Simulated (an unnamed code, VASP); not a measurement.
## SnO2: VASP beside the unnamed code

Aim: how closely do two programs agree when they are given the same cell, functional and k mesh? Of the first pair: The cell is taken from a series of runs on this material, whose earlier steps may have relaxed, scaled, displaced or heated it; both programs get it as it stands.

Calculated with the unnamed code; plane waves, with VASP 6.6.1 beside it; PBE.

## Step 1: The structure

The cell holds 24 atoms: 16 O and 8 Sn. Its edges and angles: a = 3.187 Å, b = 6.701 Å, c = 26.636 Å, α = 90.0°, β = 90.0°, γ = 90.0°. It derives from SnO2. Vacuum lies along c.

## Step 2: VASP: single point, PBE, pair 1

A single point takes one fixed geometry, so differences don't come from the geometry; what else differs is listed under the comparison.

Lines of VASP's logs that name or quote its potential files are left out.

Input file INCAR:

```
SYSTEM = SnO2
PREC = Accurate
ENCUT = 520
EDIFF = 1E-06
NELM = 120
ISMEAR = -1
SIGMA = 0.02
LREAL = .FALSE.
ALGO = Normal
GGA = PE
NBANDS = 128
LORBIT = 11
LWAVE = .FALSE.
LCHARG = .FALSE.
ISIF = 2
LASPH = .TRUE.
GGA_COMPAT = .FALSE.
EFERMI = MIDGAP
KPAR = 4
```

Input file POSCAR:

```
SnO2
1.0
    3.1865000000      0.0000000000      0.0000000000
    0.0000000000      6.7005438590      0.0000000000
    0.0000000000      0.0000000000     26.6358856261
O Sn
16 8
Direct
    0.0000000000      0.5000000000      0.7428313146
    0.5000000000      0.8141650479      0.6995671673
    0.5000000000      0.1858349521      0.6995671673
    0.0000000000      0.5000000000      0.6418116144
    0.0000000000      0.0000000000      0.6133157050
    0.5000000000      0.3071000000      0.5628901930
    0.5000000000      0.6929000000      0.5628901930
    0.0000000000      0.0000000000      0.5143641200
    0.0000000000      0.5000000000      0.4856358800
    0.5000000000      0.8071000000      0.4371098070
    0.5000000000      0.1929000000      0.4371098070
    0.0000000000      0.5000000000      0.3866842950
    0.0000000000      0.0000000000      0.3581883856
    0.5000000000      0.3141650479      0.3004328327
    0.5000000000      0.6858349521      0.3004328327
    0.0000000000      0.0000000000      0.2571686854
    0.5000000000      0.5000000000      0.6975394213
    0.0000000000      0.0000000000      0.6891598277
    0.5000000000      0.0000000000      0.5628901930
    0.0000000000      0.5000000000      0.5628901930
    0.5000000000      0.5000000000      0.4371098070
    0.0000000000      0.0000000000      0.4371098070
    0.5000000000      0.0000000000      0.3024605787
    0.0000000000      0.5000000000      0.3108401723
```

Input file KPOINTS:

```
Automatic mesh
0
Gamma
6 4 1
0 0 0
```

Potentials, in the order of the species: O and Sn_d (PBE family, release 64).

The run is started by

```
$ mpirun -np 4 vasp_std
```

Numbers of over 12 decimals in the logs are rounded to 6 here.

The log of the run:

```text
[banner, memory and clock lines left out]
running    4 mpi-ranks, on    1 nodes
 distrk:  each k-point on    1 cores,    4 groups
 distr:  one band on    1 cores,    1 groups

 POSCAR found type information on POSCAR O Sn
 POSCAR found :  2 types and      24 ions
|                                                                             |
|               ----> ADVICE to this user running VASP <----                  |
|                                                                             |
|     You have a (more or less) 'large supercell' and for larger cells it     |
|     might be more efficient to use real-space projection operators.         |
|     Therefore, try LREAL= Auto in the INCAR file.                           |
|     Mind: For very accurate calculation, you might also keep the            |
|     reciprocal projection scheme (i.e. LREAL=.FALSE.).                      |
|                                                                             |

 LDA part: xc-table for (Slater+PW92), standard interpolation
 POSCAR, INCAR and KPOINTS ok, starting setup
 FFT: planning ... GRIDC
 FFT: planning ... GRID_SOFT
 FFT: planning ... GRID
 WAVECAR not read
 entering main loop
       N       E                     dE             d eps       ncg     rms          rms(c)
DAV:   1     0.358048768531E+04    0.35805E+04   -0.90706E+04  3256   0.205E+03
DAV:   2     0.596645524369E+03   -0.29838E+04   -0.28479E+04  3512   0.627E+02
DAV:   3    -0.103897930758E+03   -0.70054E+03   -0.68219E+03  3424   0.282E+02
DAV:   4    -0.169944693132E+03   -0.66047E+02   -0.64957E+02  3664   0.943E+01
DAV:   5    -0.172438539828E+03   -0.24938E+01   -0.24786E+01  3536   0.186E+01    0.316E+01
DAV:   6    -0.145556609017E+03    0.26882E+02   -0.92513E+01  4784   0.738E+01    0.114E+01
DAV:   7    -0.146232376798E+03   -0.67577E+00   -0.11848E+01  3592   0.105E+01    0.706E+00
DAV:   8    -0.146115682323E+03    0.11669E+00   -0.19649E+00  4208   0.769E+00    0.218E+00
DAV:   9    -0.146006995624E+03    0.10869E+00   -0.56129E-01  4472   0.489E+00    0.520E-01
DAV:  10    -0.146016211932E+03   -0.92163E-02   -0.88344E-02  3488   0.120E+00    0.344E-01
DAV:  11    -0.146019610010E+03   -0.33981E-02   -0.86063E-03  4096   0.369E-01    0.189E-01
DAV:  12    -0.146022435927E+03   -0.28259E-02   -0.21021E-03  3928   0.196E-01    0.555E-02
DAV:  13    -0.146022914321E+03   -0.47839E-03   -0.38352E-04  3760   0.946E-02    0.314E-02
DAV:  14    -0.146023414148E+03   -0.49983E-03   -0.13459E-04  4144   0.490E-02    0.182E-02
[...]
DAV:  19    -0.146024384067E+03   -0.33016E-04   -0.34500E-06  2440   0.452E-03    0.166E-03
DAV:  20    -0.146024409874E+03   -0.25807E-04   -0.66962E-07  2304   0.329E-03    0.975E-04
DAV:  21    -0.146024433963E+03   -0.24088E-04   -0.77161E-07  2296   0.262E-03    0.707E-04
DAV:  22    -0.146024445407E+03   -0.11444E-04   -0.36517E-07  2208   0.204E-03    0.483E-04
DAV:  23    -0.146024453893E+03   -0.84859E-05   -0.38843E-07  2216   0.127E-03    0.186E-04
DAV:  24    -0.146024456471E+03   -0.25779E-05   -0.92589E-08  2160   0.947E-04    0.127E-04
DAV:  25    -0.146024457838E+03   -0.13679E-05   -0.67729E-08  2048   0.783E-04    0.813E-05
DAV:  26    -0.146024458130E+03   -0.29204E-06   -0.29959E-08  2104   0.512E-04
   1 F= -.14602446E+03 E0= -.14602446E+03  d E =-.297460E-08
```

OUTCAR, selected parts (step 2):

```text
ion  position               nearest neighbor table
   1  0.000  0.500  0.743-  17 2.00  17 2.00
   2  0.500  0.814  0.700-  18 2.04  18 2.04  17 2.11
   3  0.500  0.186  0.700-  18 2.04  18 2.04  17 2.11
   4  0.000  0.500  0.642-  20 2.10  17 2.18  17 2.18
   5  0.000  0.000  0.613-  18 2.02  19 2.08  19 2.08
   6  0.500  0.307  0.563-  20 2.05  20 2.05  19 2.06
   7  0.500  0.693  0.563-  20 2.05  20 2.05  19 2.06
   8  0.000  0.000  0.514-  19 2.05  19 2.05  22 2.06
   9  0.000  0.500  0.486-  21 2.05  21 2.05  20 2.06
  10  0.500  0.807  0.437-  22 2.05  22 2.05  21 2.06
  11  0.500  0.193  0.437-  22 2.05  22 2.05  21 2.06
  12  0.000  0.500  0.387-  24 2.02  21 2.08  21 2.08
  13  0.000  0.000  0.358-  22 2.10  23 2.18  23 2.18
  14  0.500  0.314  0.300-  24 2.04  24 2.04  23 2.11
  15  0.500  0.686  0.300-  24 2.04  24 2.04  23 2.11
  16  0.000  0.000  0.257-  23 2.00  23 2.00
  17  0.500  0.500  0.698-   1 2.00   1 2.00   3 2.11   2 2.11   4 2.18   4 2.18  18 3.72  18 3.72
                            18 3.72  18 3.72
  18  0.000  0.000  0.689-   5 2.02   3 2.04   2 2.04   2 2.04   3 2.04  17 3.72  17 3.72  17 3.72
                            17 3.72  19 3.72  19 3.72
  19  0.500  0.000  0.563-   8 2.05   8 2.05   6 2.06   7 2.06   5 2.08   5 2.08  20 3.71  20 3.71
                            20 3.71  20 3.71  22 3.71  22 3.71  18 3.72  18 3.72
  20  0.000  0.500  0.563-   6 2.05   7 2.05   6 2.05   7 2.05   9 2.06   4 2.10  19 3.71  19 3.71
                            19 3.71  19 3.71  21 3.71  21 3.71
  21  0.500  0.500  0.437-   9 2.05   9 2.05  11 2.06  10 2.06  12 2.08  12 2.08  22 3.71  22 3.71
                            22 3.71  22 3.71  20 3.71  20 3.71  24 3.72  24 3.72
  22  0.000  0.000  0.437-  10 2.05  11 2.05  10 2.05  11 2.05   8 2.06  13 2.10  21 3.71  21 3.71
                            21 3.71  21 3.71  19 3.71  19 3.71
  23  0.500  0.000  0.302-  16 2.00  16 2.00  14 2.11  15 2.11  13 2.18  13 2.18  24 3.72  24 3.72
                            24 3.72  24 3.72
  24  0.000  0.500  0.311-  12 2.02  14 2.04  15 2.04  14 2.04  15 2.04  23 3.72  23 3.72  23 3.72
                            23 3.72  21 3.72  21 3.72

  LATTYP: Found a simple orthorhombic cell.
 ALAT       =     3.1865000000
 B/A-ratio  =     2.1027911059
 C/A-ratio  =     8.3589786995

 Subroutine GETGRP returns: Found  8 space group operations
 (whereof  4 operations were pure point group operations)

The static configuration has the point symmetry C_2v.
 The point group associated with its full space group is D_2h.

 Found     12 irreducible k-points:

   k-points           NKPTS =     12   k-points in BZ     NKDIM =     12   number of bands    NBANDS=    128

   dimension x,y,z NGX =    24 NGY =   50 NGZ =  200
   dimension x,y,z NGXF=    48 NGYF=  100 NGZF=  400

   ENCUT  =  520.0 eV  38.22 Ry    6.18 a.u.   5.92 12.46 49.53*2*pi/ulx,y,z

   NELECT =     208.0000    total number of electrons

 k-points in reciprocal lattice and weights: Automatic mesh
   0.00000000  0.00000000  0.00000000       0.042
   0.16666667  0.00000000  0.00000000       0.083
   0.33333333  0.00000000  0.00000000       0.083
   0.50000000  0.00000000  0.00000000       0.042
   0.00000000  0.25000000  0.00000000       0.083
   0.16666667  0.25000000  0.00000000       0.167
   0.33333333  0.25000000  0.00000000       0.167
   0.50000000  0.25000000  0.00000000       0.083
   0.00000000  0.50000000  0.00000000       0.042
   0.16666667  0.50000000  0.00000000       0.083
   0.33333333  0.50000000  0.00000000       0.083
   0.50000000  0.50000000  0.00000000       0.042

 average (electrostatic) potential at core
       1 -73.0215       2 -75.1842       3 -75.1842       4 -73.9313       5 -75.2454
       6 -74.8745       7 -74.8745       8 -75.0095       9 -75.0095      10 -74.8745
      11 -74.8745      12 -75.2454      13 -73.9313      14 -75.1842      15 -75.1842
      16 -73.0215      17-105.4150      18-106.9410      19-106.5908      20-106.2512
      21-106.5908      22-106.2512      23-105.4150      24-106.9410

 E-fermi :   0.2096

 k-point     1 :       0.0000    0.0000    0.0000
  band No.  band energies     occupation
    ...
    100      -0.9813      2.00000
    101      -0.6534      2.00000
    102      -0.6530      2.00000
    103      -0.2607      2.00000
    104      -0.2477      2.00000
    105       0.5470      0.00000
    106       1.0358      0.00000
    107       1.8849      0.00000
    108       3.0034      0.00000
    109       3.7472      0.00000
    ...

 k-point     2 :       0.1667    0.0000    0.0000
  band No.  band energies     occupation
    ...
    100      -0.9756      2.00000
    101      -0.7443      2.00000
    102      -0.7377      2.00000
    103      -0.1763      2.00000
    104      -0.1760      2.00000
    105       1.6937      0.00000
    106       1.9489      0.00000
    107       2.5563      0.00000
    108       3.3904      0.00000
    109       4.0976      0.00000
    ...

 k-point     3 :       0.3333    0.0000    0.0000
  band No.  band energies     occupation
    ...
    100      -1.0663      2.00000
    101      -0.6194      2.00000
    102      -0.6120      2.00000
    103      -0.1679      2.00000
    104      -0.1679      2.00000
    105       3.2085      0.00000
    106       3.2152      0.00000
    107       3.7683      0.00000
    108       3.8310      0.00000
    109       4.4034      0.00000
    ...

  Total       13.1814933     21.2154920      4.7876248      0.0000000      0.0000000      0.0000000
  in kB       37.1350556     59.7685297     13.4877519      0.0000000      0.0000000      0.0000000
  external PRESSURE =      36.7971124 kB  Pullay stress =       0.0000000 kB

  energy-cutoff  :      520.00
  volume of cell :      568.71
      direct lattice vectors                 reciprocal lattice vectors
     3.186500000  0.000000000  0.000000000     0.313823945  0.000000000  0.000000000
     0.000000000  6.700543859  0.000000000     0.000000000  0.149241617  0.000000000
     0.000000000  0.000000000 26.635885626     0.000000000  0.000000000  0.037543336

 POSITION                                       TOTAL-FORCE (eV/Angst)
 -----------------------------------------------------------------------------------
      0.00000      3.35027     19.78597         0.000000     -0.000000      0.063133
      1.59325      5.45535     18.63359         0.000000     -0.031027      0.013124
      1.59325      1.24520     18.63359         0.000000      0.031027      0.013124
      0.00000      3.35027     17.09522         0.000000     -0.000000      0.016809
      0.00000      0.00000     16.33621         0.000000     -0.000000      0.003762
      1.59325      2.05774     14.99308         0.000000     -0.648723     -0.122358
      1.59325      4.64281     14.99308         0.000000      0.648723     -0.122358
      0.00000      0.00000     13.70054         0.000000     -0.000000      0.065659
      0.00000      3.35027     12.93534         0.000000     -0.000000     -0.065659
      1.59325      5.40801     11.64281         0.000000     -0.648723      0.122358
      1.59325      1.29253     11.64281         0.000000      0.648723      0.122358
      0.00000      3.35027     10.29968         0.000000     -0.000000     -0.003762
      0.00000      0.00000      9.54066         0.000000     -0.000000     -0.016809
      1.59325      2.10508      8.00229         0.000000     -0.031027     -0.013124
      1.59325      4.59547      8.00229         0.000000      0.031027     -0.013124
      0.00000      0.00000      6.84992         0.000000     -0.000000     -0.063133
      1.59325      3.35027     18.57958         0.000000     -0.000000     -0.021689
      0.00000      0.00000     18.35638         0.000000     -0.000000      0.019893
      1.59325      0.00000     14.99308         0.000000     -0.000000     -0.047419
      0.00000      3.35027     14.99308         0.000000     -0.000000      1.477697
      1.59325      3.35027     11.64281         0.000000     -0.000000      0.047419
      0.00000      0.00000     11.64281         0.000000     -0.000000     -1.477697
      1.59325      0.00000      8.05631         0.000000     -0.000000      0.021689
      0.00000      3.35027      8.27950         0.000000     -0.000000     -0.019893
 -----------------------------------------------------------------------------------
    total drift:                                0.000000      0.000000      0.000000

  FREE ENERGIE OF THE ION-ELECTRON SYSTEM (eV)
  ---------------------------------------------------
  free  energy   TOTEN  =      -146.0244581305 eV

  energy  without entropy=     -146.0244581275  energy(sigma->0) =     -146.02445813

 total charge
# of ion       s       p       d       tot
------------------------------------------
    1        1.577   3.411   0.000   4.988
    2        1.572   3.475   0.000   5.048
    3        1.572   3.475   0.000   5.048
    4        1.564   3.438   0.000   5.002
    5        1.560   3.510   0.000   5.070
    6        1.561   3.517   0.000   5.078
    7        1.561   3.517   0.000   5.078
    8        1.561   3.519   0.000   5.080
    9        1.561   3.519   0.000   5.080
   10        1.561   3.517   0.000   5.078
   11        1.561   3.517   0.000   5.078
   12        1.560   3.510   0.000   5.070
   13        1.564   3.438   0.000   5.002
   14        1.572   3.475   0.000   5.048
   15        1.572   3.475   0.000   5.048
   16        1.577   3.411   0.000   4.988
   17        0.916   1.063  10.334  12.313
   18        0.930   1.072  10.315  12.317
   19        0.882   1.081  10.372  12.334
   20        0.885   1.086  10.375  12.346
   21        0.882   1.081  10.372  12.334
   22        0.885   1.086  10.375  12.346
   23        0.916   1.063  10.334  12.313
   24        0.930   1.072  10.315  12.317
--------------------------------------------------
tot         32.283  64.331  82.792 179.406

[... 3 further parts left out ...]
```

[end of part 1 of 3]

[Lines on the potential files, build, host, timing and source positions are cut from VASP's logs without a mark.]

[Logs are printed without paths, hosts, clocks, repeated set-up lines and the standing remarks that a program may print on its own settings, such as how far it seeks lower states.]

[Hosts, paths, dates, database ids (printed as entryN), source tags and the programs' standing remarks are cut or masked in the printed files.]

[VASP runs that did not converge can be left out without a line of their own.]
